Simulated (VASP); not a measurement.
# Relaxation of the cell in VASP: time against cutoff ENCUT (eV)

VASP 6.6.1. In each row only this setting changes. Both runs of a row used the same kind of processor and as many cores (4 or 8) on a shared host; rows can differ in both.

| Material | Functional | Atoms | Cutoff ENCUT (eV), loosest | Time (s) | Cutoff ENCUT (eV), tightest | Time (s) | Ratio |
|---|---|---|---|---|---|---|---|
| NaH (P1) | PBEsol | 2 | 250 | 22 | 500 | 61 | 2.8 |
| Si (P-1) | PBEsol | 2 | 200 | 18 | 500 | 74 | 4.2 |
| RbCl (P1) | LDA | 2 | 250 | 25 | 500 | 74 | 3.0 |
| TiAl (P1) | PBE | 2 | 250 | 38 | 550 | 82 | 2.2 |
| InP (P1) | PBE | 2 | 250 | 27 | 500 | 84 | 3.1 |
| GaN (P1) | PBE | 2 | 350 | 53 | 800 | 144 | 2.7 |
| Ge (P-1) | PBE | 1 | 250 | 63 | 600 | 200 | 3.2 |
| Sr (P-1) | PBE | 1 | 200 | 58 | 450 | 201 | 3.5 |
| La (P-1) | PBE | 2 | 200 | 69 | 450 | 268 | 3.9 |

The tightest run takes 2.2 to 4.2 times as long as the loosest, 3.1 times in the median. These times include fixed costs, such as the start and steps that the setting doesn't touch.

Space groups are those of the cells as run; some cells were distorted on purpose.
